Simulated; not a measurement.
The system is TiO2.

```
Ti O
1.0
     4.81270    0.00000    0.00000
     0.00000    4.87188    0.00000
    -0.86289    0.00000    4.96659
Ti O
4 8
Cartesian
  1.1513 0.2573 1.0586
  3.2300 2.6932 1.4247
  2.7985 4.6146 3.9080
  0.7198 2.1787 3.5419
  -0.4276 0.8622 4.2293
  3.9459 3.2981 3.2206
  4.3774 4.0097 0.7373
  0.0039 1.5738 1.7460
  1.7406 3.6911 2.3183
  2.6406 1.2552 0.1650
  2.2092 1.1808 2.6483
  1.3092 3.6167 4.8016
```

The cell comes from a database or a generator and needn't be the stable form of this composition.

```yaml
Program: an electronic-structure code
Task: relaxation of cell and atoms
Functional: BLYP
Potentials_or_basis: built-in PAW
Cutoff: "420 eV (not typed: the program's choice for these potentials)"
k_mesh: 6 × 6 × 6
Occupations: fermi-dirac, width 0.05 eV
Spin: no spin polarisation
```

At the start: volume 9.70 Å³/atom.

Problem. Where does the relaxation end?

Solution. It ends after 24 steps and the volume is 11.96 Å³/atom (+23.3 %); space group I4_1/amd (No. 141, to 0.05 Å).

Step by step:
| step | energy change (eV) | largest force (eV/Å) | volume (Å³) |
| --- | --- | --- | --- |
| 1 | 0.0000 | 0.1254 | 116.45 |
| 2 | -0.1312 | 0.1219 | 120.27 |
| 3 | -0.1404 | 0.1294 | 121.75 |
| 4 | -0.1692 | 0.1308 | 123.47 |
| 5 | -0.1778 | 0.0972 | 124.33 |
| 6 | -0.1943 | 0.1208 | 127.29 |
| 7 | -0.2739 | 0.2384 | 131.00 |
| 8 | -0.2577 | 0.3788 | 135.03 |
| 9 | -0.3164 | 0.0735 | 133.25 |
| 10 | -0.3193 | 0.0225 | 133.00 |
| 11 | -0.3194 | 0.0020 | 133.02 |
| 12 | -0.6172 | 0.0048 | 133.02 |
| 13 | -0.8096 | 0.0718 | 139.47 |
| 14 | -0.9408 | 0.5577 | 143.32 |
| 15 | -1.0581 | 0.1641 | 143.06 |
| 16 | -1.0787 | 0.0191 | 142.63 |
| 17 | -1.0792 | 0.0059 | 142.60 |
| 18 | -1.3249 | 0.0060 | 142.60 |
| 19 | -1.3638 | 0.0108 | 143.17 |
| 20 | -1.3652 | 0.0010 | 143.58 |
| 21 | -1.3655 | 0.0002 | 143.53 |
| 22 | -1.3742 | 0.0004 | 143.53 |
| 23 | -1.3747 | 0.0009 | 143.54 |
| 24 | -1.3747 | 0.0009 | 143.54 |

Final structure:
```
CELL_PARAMETERS angstrom
5.32869 0.00000 -0.87817
0.00000 5.40090 0.00000
-1.86165 0.00000 5.29428
ATOMIC_POSITIONS crystal
Ti 0.25000 0.12486 0.24999
Ti 0.75000 0.62486 0.25001
Ti 0.75000 0.87514 0.75001
Ti 0.25000 0.37514 0.74999
O 0.04452 0.12511 0.83912
O 0.95548 0.62511 0.66088
O 0.95548 0.87489 0.16088
O 0.04452 0.37489 0.33912
O 0.54448 0.87484 0.33912
O 0.45552 0.37484 0.16088
O 0.45552 0.12516 0.66088
O 0.54448 0.62516 0.83912
```

Caveat: the volume moved by over 15 %; the plane-wave basis is chosen anew once the cell has moved, so the energies of steps on either side of that aren't comparable; the pressure holds a Pulay correction of +0.8 GPa for the finite cutoff; the PAW data sets come from PBE, with cores solved anew for the run's functional, which leaves a small shift of forces and pressure.

Time and hardware: a run of the BLYP cell relaxation behind this (12 atoms in its input) took 5.5 min (wall time) on 4 threads of Arm Neoverse V1, with a peak memory of 0.88 GiB. The command was `dft run input.yaml --threads 4 --pin off --max-ram 11264MiB --backend cpu --events-out ev --progress --plain --runs-dir out`. The host was shared, and the program was a development build.
